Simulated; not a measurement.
# Trigonal deformation path in Li2S

Computed with DFT r2SCAN, scalar-relativistic, plane waves, PAW. The runs took a 500 eV cutoff, a Γ-centred 8×8×8 mesh and Gaussian smearing (0.05 eV). No spin polarisation. Energies are free energies at this smearing, counted from the undisturbed cell; pressure is positive in compression.

Reference structure (as given, not relaxed at this level; it stands at -0.4 GPa):

```
CELL_PARAMETERS angstrom
0.00000 2.85400 2.85400
2.85400 0.00000 2.85400
2.85400 2.85400 0.00000
ATOMIC_POSITIONS crystal
Li 0.25000 0.25000 0.25000
Li 0.75000 0.75000 0.75000
S 0.00000 0.00000 0.00000
```

At fixed volume and fractional coordinates, lengths along (0.577, 0.577, 0.577) are scaled against those across it; ρ is that ratio over its starting value.

| ρ | ΔE (meV/atom) | pressure (GPa) | gap on the mesh (eV) |
| --- | --- | --- | --- |
| 0.500 | 2587.8 | 49.7 | 1.59 |
| 0.600 | 1112.3 | 23.6 | 2.49 |
| 0.710 | 405.1 | 9.0 | 3.47 |
| 0.850 | 74.2 | 1.4 | 3.65 |
| 0.930 | 13.5 | -0.1 | 3.76 |
| 1.000 | 0.0 | -0.4 | 3.88 |
| 1.080 | 13.3 | -0.1 | 3.78 |
| 1.200 | 69.6 | 1.2 | 3.54 |
| 1.410 | 228.1 | 4.4 | 1.66 |
| 1.700 | 514.3 | 8.4 | 0.00 |
| 2.000 | 760.2 | 10.3 | 0.00 |

Where the gap reads zero the k-mesh, chosen for the insulator, is on the coarse side.

Cost: 11 runs of about 1.1 core-minutes in all, on Arm Neoverse V1 (shared hosts).